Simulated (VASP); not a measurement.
# CrI2 (Cmc2_1) in VASP: further runs

One crystal, CrI2, is run at these levels: HSE06; tasks: single point.

All numbers are computed with VASP 6.6.1; they aren't measurements. Logs are shortened: lines on timing, memory, paths and dates and some standing lists are left out, and cuts for length are marked.

## (1) Starting point

Symmetry: Cmc2_1, No. 36, orthorhombic system. The conventional cell has a = 3.915 Å, b = 7.560 Å, c = 13.553 Å, α = 90.00°, β = 90.00°, γ = 90.00°. Cr (site symmetry m) has 2 I at 1.90 to 1.93 Å as nearest neighbours. Around I (site symmetry m) lie 1 Cr at 1.93 Å. I (site symmetry m) is surrounded by 1 Cr at 1.90 Å.

## (2) Single point, HSE06, collinear spin, antiferromagnetic start

The input, POSCAR:

```
CrI2
1.0
    1.9575000600     -3.7800001200      0.0000000000
    1.9575000600      3.7800001200      0.0000000000
    0.0000000000      0.0000000000     13.5530004300
Cr I
2 4
Direct
    0.3360000000      0.6640000000      0.8800000000
    0.6640000000      0.3360000000      0.3800000000
    0.4700000000      0.5300000000      0.7590000000
    0.5300000000      0.4700000000      0.2590000000
    0.7930000000      0.2070000000      0.5000000000
    0.2070000000      0.7930000000      0.0000000000
```

The input, INCAR.step1:

```
SYSTEM = CrI2
PREC = Accurate ; ENCUT = 450
EDIFF = 1E-5 ; ISMEAR = 0
SIGMA = 0.05 ; LREAL = .FALSE.
LASPH = .TRUE. ; NELM = 150
ALGO = Normal ; ISIF = 2
LWAVE = .TRUE. ; ISPIN = 2
MAGMOM = 3 -3 0 0 0 0 ; LORBIT = 11
LMAXMIX = 4 ; GGA = PE
```

The input, INCAR.step2:

```
SYSTEM = CrI2
PREC = Accurate ; ENCUT = 450
EDIFF = 1E-6 ; ISMEAR = 0
SIGMA = 0.05 ; LREAL = .FALSE.
LASPH = .TRUE. ; NELM = 150
ALGO = Normal ; ISIF = 2
LWAVE = .FALSE. ; LCHARG = .TRUE.
ISPIN = 2 ; MAGMOM = 3 -3 0 0 0 0
LORBIT = 11 ; LMAXMIX = 4
GGA = PE ; LHFCALC = .TRUE.
HFSCREEN = 0.2 ; PRECFOCK = Fast
LELF = .TRUE. ; LVHAR = .TRUE.
ISTART = 1
```

The input, KPOINTS:

```
regular mesh
0
G
  4 4 1
  0 0 0
```

Potentials or basis: VASP PAW PBE potentials, release 64 (Cr_pv, I).

Started as:

```
$ cat potpaw_PBE.64/Cr_pv/POTCAR potpaw_PBE.64/I/POTCAR > POTCAR
$ cp INCAR.step1 INCAR
$ mpirun -np 1 vasp_std > vasp.out
$ cp INCAR.step2 INCAR
$ mpirun -np 1 vasp_std > vasp.out
```

OUTCAR:

```text
SYSTEM = CrI2
   PREC = Accurate
   ENCUT = 450
   EDIFF = 1E-6
   ISMEAR = 0
   LREAL = .FALSE.
   LASPH = .TRUE.
   NELM = 150
   ISIF = 2
   ISPIN = 2
   LORBIT = 11
   GGA = PE
   LHFCALC = .TRUE.
   HFSCREEN = 0.2
   PRECFOCK = Fast
   ISTART = 1

 ion  position               nearest neighbor table
   1  0.336  0.664  0.880-   6 1.90   3 1.93
   2  0.664  0.336  0.380-   5 1.90   4 1.93
   3  0.470  0.530  0.759-   1 1.93
   4  0.530  0.470  0.259-   2 1.93
   5  0.793  0.207  0.500-   2 1.90
   6  0.207  0.793  0.000-   1 1.90

  LATTYP: Found a base centered orthorhombic cell.
 ALAT       =     3.9150001200
 B/A-ratio  =     1.9310344849
 C/A-ratio  =     3.4618135414

  Lattice vectors:

 A1 = (   1.9575000600,  -3.7800001200,   0.0000000000)
 A2 = (   1.9575000600,   3.7800001200,   0.0000000000)
 A3 = (   0.0000000000,   0.0000000000,  13.5530004300)

Analysis of symmetry for initial positions (statically):
=====================================================================
 Subroutine PRICEL returns:
 Original cell was already a primitive cell.

 Routine SETGRP: Setting up the symmetry group for a
 base centered orthorhombic supercell.

 Subroutine GETGRP returns: Found  4 space group operations
 (whereof  2 operations were pure point group operations)
 out of a pool of  8 trial point group operations.

The static configuration has the point symmetry C_1h.
 The point group associated with its full space group is C_2v.

Analysis of symmetry for dynamics (positions and initial velocities):
=====================================================================
 Subroutine PRICEL returns:
 Original cell was already a primitive cell.

 Routine SETGRP: Setting up the symmetry group for a
 base centered orthorhombic supercell.

 Subroutine GETGRP returns: Found  4 space group operations
 (whereof  2 operations were pure point group operations)
 out of a pool of  8 trial point group operations.

The dynamic configuration has the point symmetry C_1h.
 The point group associated with its full space group is C_2v.

Analysis of structural, dynamic, and magnetic symmetry:
=====================================================================
 Subroutine PRICEL returns:
 Original cell was already a primitive cell.

 Routine SETGRP: Setting up the symmetry group for a
 base centered orthorhombic supercell.

 Subroutine GETGRP returns: Found  4 space group operations
 (whereof  2 operations were pure point group operations)
[... 137 lines left out ...]
 NGX is ok and might be reduce to    30
  NGX = 16; NGY = 16; NGZ = 50

 number of electron      52.0000025 magnetization      -0.0000024

 number of electron      52.0000025 magnetization       0.0000206

 Free energy of the ion-electron system (eV)
  ---------------------------------------------------
  ext. energy  EPLUGINS =         0.00000000
  ---------------------------------------------------
  free energy    TOTEN  =       -16.42278072 eV

  energy without entropy =      -16.41849368  energy(sigma->0) =      -16.42063720

 E-fermi :   4.5639     XC(G=0):  -7.0351

 val. band max:        4.3431441936   @ k =  -0.2500   0.2500   0.0000
 cond. band min:       4.5670626213   @ k =   0.2500   0.2500   0.0000
 fundamental gap:      0.2239184278
 Fermi energy:         4.5639258853

 spin component 1

 k-point     1 :       0.0000    0.0000    0.0000
  band No.  band energies     occupation
      1     -44.8058      1.00000
      2     -43.6299      1.00000
      3     -43.5543      1.00000
      4     -40.9772      1.00000
      5     -39.0920      1.00000
      6     -38.6413      1.00000
[... 227 lines left out ...]
     30       7.7820      0.00000
     31       7.8899      0.00000
 Fermi energy:         4.5639258853

 spin component 2

 k-point     1 :       0.0000    0.0000    0.0000
  band No.  band energies     occupation
      1     -44.8058      1.00000
      2     -43.6299      1.00000
      3     -43.5543      1.00000
      4     -40.9771      1.00000
      5     -39.0920      1.00000
      6     -38.6413      1.00000
[... 227 lines left out ...]
     30       7.7820      0.00000
     31       7.8900      0.00000

------------------------ aborting loop because EDIFF is reached ----------------------------------------

  FORCE on cell =-STRESS in cart. coord.  units (eV):
  Direction    XX          YY          ZZ          XY          YZ          ZX
  --------------------------------------------------------------------------------------
  -------------------------------------------------------------------------------------
  Total        2.0243974     44.0925096    117.8268138      0.0000000      0.0000000      0.0000000
  in kB       16.1713882    352.2218999    941.2298043      0.0000000      0.0000000      0.0000000
  external PRESSURE =     436.5410308 kB  Pullay stress =       0.0000000 kB

 VOLUME and BASIS-vectors are now :
 -----------------------------------------------------------------------------
  energy-cutoff  :      450.00
  volume of cell :      200.57
      direct lattice vectors                 reciprocal lattice vectors
     1.957500060 -3.780000120  0.000000000     0.255427834 -0.132275128  0.000000000
     1.957500060  3.780000120  0.000000000     0.255427834  0.132275128  0.000000000
     0.000000000  0.000000000 13.553000430     0.000000000  0.000000000  0.073784400

 POSITION                                       TOTAL-FORCE (eV/Angst)
 -----------------------------------------------------------------------------------
      1.95750      1.23984     11.92664         0.000000     -1.007967     -2.276333
      1.95750     -1.23984      5.15014         0.000000      1.007967     -2.276333
      1.95750      0.22680     10.28673         0.000000    -10.357893    -16.740511
      1.95750     -0.22680      3.51023         0.000000     10.357893    -16.740511
      1.95750     -2.21508      6.77650         0.000000    -11.315052     19.016845
      1.95750      2.21508      0.00000         0.000000     11.315052     19.016845
 -----------------------------------------------------------------------------------
    total drift:                                0.000000      0.000000      0.001457

  FREE ENERGIE OF THE ION-ELECTRON SYSTEM (eV)
  ---------------------------------------------------
  free  energy   TOTEN  =       -16.4227807221 eV

  energy  without entropy=      -16.4184936784  energy(sigma->0) =      -16.42063720

 total charge

# of ion       s       p       d       tot
------------------------------------------
    1        0.539   6.586   4.808  11.934
    2        0.539   6.586   4.808  11.934
    3        1.547   3.027   0.099   4.673
    4        1.547   3.027   0.099   4.673
    5        1.551   3.038   0.111   4.699
    6        1.551   3.038   0.111   4.699
--------------------------------------------------
tot          7.273  25.302  10.037  42.611

 magnetization (x)

# of ion       s       p       d       tot
------------------------------------------
    1        0.210   0.053   3.256   3.518
    2       -0.210  -0.053  -3.256  -3.518
    3       -0.004  -0.083   0.042  -0.045
    4        0.004   0.083  -0.042   0.045
    5        0.005   0.089  -0.048   0.045
    6       -0.005  -0.089   0.048  -0.045
--------------------------------------------------
tot          0.000   0.000  -0.000  -0.000
```

OUTCAR.step1:

```text
SYSTEM = CrI2
   PREC = Accurate
   ENCUT = 450
   EDIFF = 1E-5
   ISMEAR = 0
   LREAL = .FALSE.
   LASPH = .TRUE.
   NELM = 150
   ISIF = 2
   ISPIN = 2
   LORBIT = 11
   GGA = PE

[... 736 lines left out ...]
    5        1.552   2.934   0.113   4.600
    6        1.552   2.934   0.113   4.600
--------------------------------------------------
tot          7.189  24.837  10.098  42.123

 magnetization (x)

# of ion       s       p       d       tot
------------------------------------------
    1        0.124   0.038   2.657   2.819
    2       -0.124  -0.038  -2.657  -2.819
    3       -0.003  -0.050   0.031  -0.022
    4        0.003   0.050  -0.031   0.022
    5        0.003   0.051  -0.035   0.020
    6       -0.003  -0.051   0.035  -0.020
--------------------------------------------------
tot          0.000   0.000   0.000   0.000
```

OSZICAR.step1:

```text
N       E                     dE             d eps       ncg     rms          rms(c)
DAV:   1     0.431096130616E+03    0.43110E+03   -0.24084E+04  1020   0.133E+03
DAV:   2     0.295654184868E+02   -0.40153E+03   -0.39141E+03   973   0.339E+02
[... 23 lines left out ...]
DAV:  26    -0.650520920473E+01   -0.15120E-04   -0.18118E-04   770   0.567E-02    0.161E-02
DAV:  27    -0.650520419559E+01    0.50091E-05   -0.20687E-03  1010   0.165E-01    0.188E-02
DAV:  28    -0.650523080776E+01   -0.26612E-04   -0.33865E-04  1198   0.642E-02    0.196E-02
DAV:  29    -0.650525768177E+01   -0.26874E-04   -0.19472E-03  1010   0.146E-01    0.339E-02
DAV:  30    -0.650528000388E+01   -0.22322E-04   -0.42693E-05   840   0.490E-02    0.367E-02
DAV:  31    -0.650528780450E+01   -0.78006E-05   -0.28831E-05   532   0.214E-02
   1 F= -.65052878E+01 E0= -.64984404E+01  d E =-.136948E-01  mag=    -0.0000
```

It took 24 min on 1 thread of Intel Xeon 6975P-C (Granite Rapids), shared host; peak memory 0.48 GiB.

What came out:

```
Free energy                                           : -16.4228 eV
Pressure                                              : 43.7 GPa
Largest force                                         : 22.129 eV/Å
Band gap on the k mesh                                : none (metal or under the smearing width)
Net moment                                            : 0.00 μB per cell
Site moments                                          : Cr +3.52, -3.52; I -0.04, +0.04 μB
Valence electrons inside the program's atomic spheres : Cr 11.93; I 4.67, 4.70
```

Forces in eV/Å, atoms in the order of the input:
```
Cr    0.000  -1.008  -2.276
Cr    0.000   1.008  -2.276
I     0.000 -10.358 -16.741
I     0.000  10.358 -16.741
I     0.000 -11.315  19.017
I     0.000  11.315  19.017
```

Stress tensor (GPa, compression positive):
```
 1.62  0.00  0.00
 0.00 35.22  0.00
 0.00  0.00 94.12
```

Levels at points of the mesh, in eV from the Fermi level:
Spin up:
```csv
k point,band 24,band 25,band 26,band 27,band 28,band 29
"(0.00, 0.00, 0.00)",-2.35,-2.14,-0.35,0.43,0.55,2.60
"(0.50, 0.00, 0.00)",-2.58,-2.19,-1.17,0.28,1.16,2.17
"(0.50, 0.50, 0.00)",-2.97,-2.93,0.12,0.24,0.75,2.16
```
Spin down:
| k point | band 23 | band 24 | band 25 | band 26 | band 27 | band 28 | band 29 | band 30 |
| --- | --- | --- | --- | --- | --- | --- | --- | --- |
| (0.00, 0.00, 0.00) | -2.50 | -2.35 | -2.14 | -0.35 | 0.43 | 0.55 | 2.60 | 3.04 |
| (0.50, 0.00, 0.00) | -2.83 | -2.58 | -2.19 | -1.17 | 0.28 | 1.16 | 2.17 | 2.51 |
| (0.50, 0.50, 0.00) | -3.03 | -2.97 | -2.93 | 0.12 | 0.24 | 0.75 | 2.16 | 3.22 |

Caveat: the k mesh is coarse (spacing up to 0.46 Å⁻¹), so the values aren't converged, least of all with exact exchange; the pressure on the cell as given is tens of GPa; the PAW data sets were made with another functional, which shifts forces and pressure a little; this functional lacks dispersion, which binds the layers, so the pressure and a relaxed spacing across them are unreliable. The run has no spin-orbit coupling, so splittings on I are missing.

## (3) Single point, HSE06, collinear spin, ferromagnetic start

POSCAR is that of step 2.

The input, INCAR.step1:

```
SYSTEM = CrI2
PREC = Accurate ; ENCUT = 450
EDIFF = 1E-5 ; ISMEAR = 0
SIGMA = 0.05 ; LREAL = .FALSE.
LASPH = .TRUE. ; NELM = 100
ALGO = Normal ; ISIF = 2
LWAVE = .TRUE. ; ISPIN = 2
MAGMOM = 3 3 0 0 0 0 ; LORBIT = 11
LMAXMIX = 4 ; GGA = PE
```

The input, INCAR.step2:

```
SYSTEM = CrI2
PREC = Accurate ; ENCUT = 450
EDIFF = 1E-7 ; ISMEAR = 0
SIGMA = 0.05 ; LREAL = .FALSE.
LASPH = .TRUE. ; NELM = 100
ALGO = Normal ; ISIF = 2
LWAVE = .FALSE. ; LCHARG = .TRUE.
ISPIN = 2 ; MAGMOM = 3 3 0 0 0 0
LORBIT = 11 ; LMAXMIX = 4
GGA = PE ; LHFCALC = .TRUE.
HFSCREEN = 0.2 ; PRECFOCK = Fast
LELF = .TRUE. ; LVHAR = .TRUE.
ISTART = 1
```

The input, KPOINTS:

```
Automatic mesh
0
G
  4 4 1
  0 0 0
```

Potentials or basis: VASP PAW PBE potentials, release 64 (Cr_pv, I).

Started as:

```
$ cat potpaw_PBE.64/Cr_pv/POTCAR potpaw_PBE.64/I/POTCAR > POTCAR
$ cp INCAR.step1 INCAR
$ mpirun -np 1 vasp_std > vasp.out
$ cp INCAR.step2 INCAR
$ mpirun -np 1 vasp_std > vasp.out
```

Run time: 54 min. Hardware: 1 thread of AMD EPYC 9R45 (Zen 5), shared host; peak memory 0.45 GiB.

Results (log left out):

| Property | Result |
| --- | --- |
| Free energy | -16.4430 eV |
| Pressure | 43.7 GPa |
| Largest force | 22.170 eV/Å |
| Band gap on the k mesh | none (metal or under the smearing width) |
| Net moment | 7.75 μB per cell |
| Site moments | Cr +3.53; I -0.05, -0.04 μB |
| Valence electrons inside the program's atomic spheres | Cr 11.94; I 4.67, 4.70 |

Forces in eV/Å, atoms in the order of the input:
```
Cr    0.000  -1.090  -2.225
Cr    0.000   1.090  -2.225
I     0.000 -10.249 -16.806
I     0.000  10.249 -16.806
I     0.000 -11.373  19.031
I     0.000  11.373  19.031
```

Stress tensor (GPa, compression positive):
```
 1.65  0.00  0.00
 0.00 35.33  0.00
 0.00  0.00 94.18
```

Levels at points of the mesh, in eV from the Fermi level:
Spin up:
```tsv
k point	band 28	band 29	band 30	band 31	band 32	band 33
(0.00, 0.00, 0.00)	-2.18	0.45	0.60	0.66	0.72	3.41
(0.50, 0.00, 0.00)	-2.09	-1.14	-1.07	0.35	0.45	2.58
(0.50, 0.50, 0.00)	-2.81	-0.11	0.17	0.35	0.50	3.87
```
Spin down:
```tsv
k point	band 20	band 21	band 22	band 23	band 24	band 25
(0.00, 0.00, 0.00)	-2.34	-2.23	-1.95	-0.26	-0.22	2.64
(0.50, 0.00, 0.00)	-3.40	-2.61	-2.35	1.21	1.31	2.12
(0.50, 0.50, 0.00)	-3.09	-2.95	-2.89	0.82	0.84	2.15
```

Caveat: the k mesh is coarse (spacing up to 0.46 Å⁻¹), so the values aren't converged, least of all with exact exchange; the pressure on the cell as given is tens of GPa; the PAW data sets were made with another functional, which shifts forces and pressure a little; this functional lacks dispersion, which binds the layers, so the pressure and a relaxed spacing across them are unreliable.
